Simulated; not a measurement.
Straining VPt2

All numbers below come from DFT PBEsol, scalar-relativistic, plane waves, PAW. Run with 420 eV cutoff, 14×10×4 k-mesh, Gaussian smearing of 0.10 eV, no spin polarisation.

The relaxed crystal:

```
CELL_PARAMETERS angstrom
2.70744 0.00000 0.00000
0.00000 3.78441 0.00000
0.00000 0.00000 8.30023
ATOMIC_POSITIONS crystal
V 0.00000 0.00000 0.00000
V 0.50000 0.50000 0.50000
Pt 0.50000 0.50000 0.83922
Pt 0.00000 0.00000 0.66078
Pt 0.00000 0.00000 0.33922
Pt 0.50000 0.50000 0.16078
```

Deformation: shear that moves c along a by the strain times its height over the a-b plane, the cell held and the atoms relaxed, all within the symmetry that the strain leaves. Energies are extrapolated to zero smearing. Stress is positive in compression, on the Cartesian axes of the cell above. On this cell's mesh the reference holds a stress of up to 0.12 GPa.

Spin–orbit coupling is left out, which can shift energies with elements as heavy as these.

```
strain (%)  ΔE (meV/atom) a (Å) b (Å) c (Å)  σxx (GPa)  σyy (GPa)  σzz (GPa)  σyz (GPa)  σxz (GPa)  σxy (GPa)
      -6.0           14.8  2.707  3.784  8.315      -0.05       0.84       0.27       0.00       5.55       0.00
      -4.0            6.6  2.707  3.784  8.307      -0.11       0.41       0.14       0.00       3.73       0.00
      -2.0            1.6  2.707  3.784  8.302      -0.12       0.10       0.09       0.00       1.86       0.00
      +0.0            0.0  2.707  3.784  8.300      -0.12      -0.01       0.09       0.00       0.00       0.00
      +2.0            1.6  2.707  3.784  8.302      -0.12       0.10       0.09       0.00      -1.86       0.00
      +4.0            6.6  2.707  3.784  8.307      -0.11       0.41       0.14       0.00      -3.73       0.00
      +6.0           14.8  2.707  3.784  8.315      -0.05       0.84       0.27       0.00      -5.55       0.00
```

Wall-clock times with 6 atoms in the input, where recorded: PBEsol single point, 34 s; PBEsol relaxation (6 runs), 88 s to 2.2 min each. They ran on one thread of Arm Neoverse V1. Launch command: `dft run input.yaml --threads 1 --pin off --max-ram 2560MiB --backend cpu --events-out ev --progress --plain --runs-dir out`. The times give a sense of scale, and aren't a controlled comparison. The hosts were shared, and the program was a development build.
